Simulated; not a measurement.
# PbO2: the effect of functional

The system is PbO2.

```
Pb O
1.0
     0.00000    2.70199    2.70199
     2.70199    0.00000    2.70199
     2.70199    2.70199    0.00000
Pb O
1 2
Direct
  0.00000 0.00000 0.00000
  0.75000 0.75000 0.75000
  0.25000 0.25000 0.25000
```

The cell comes from a database or a generator and needn't be the stable form of this composition.

Alike in all runs:

```yaml
Program: an electronic-structure code
Task: band structure
Potentials_or_basis: all-electron LAPW, scalar-relativistic
Cutoff: 291 eV (chosen from the basis error)
Basis_error_allowed: 0.002 eV/atom
k_mesh: 9 × 9 × 9
Occupations: fermi-dirac, width 0.05 eV
Spin: no spin polarisation
```

```tsv
functional	pressure (GPa)
PBEsol	?
LDA	-10.0
r2SCAN	-6.7
```

What does the run with functional PBEsol give?

Pressure -5.7 GPa.

Timing: 3 timed runs behind this (inputs of 3 atoms) took 11 to 13 s of wall time each, on 2 threads of Intel Xeon Platinum 8375C (Ice Lake). The hosts were shared with other jobs. The program was a development build.
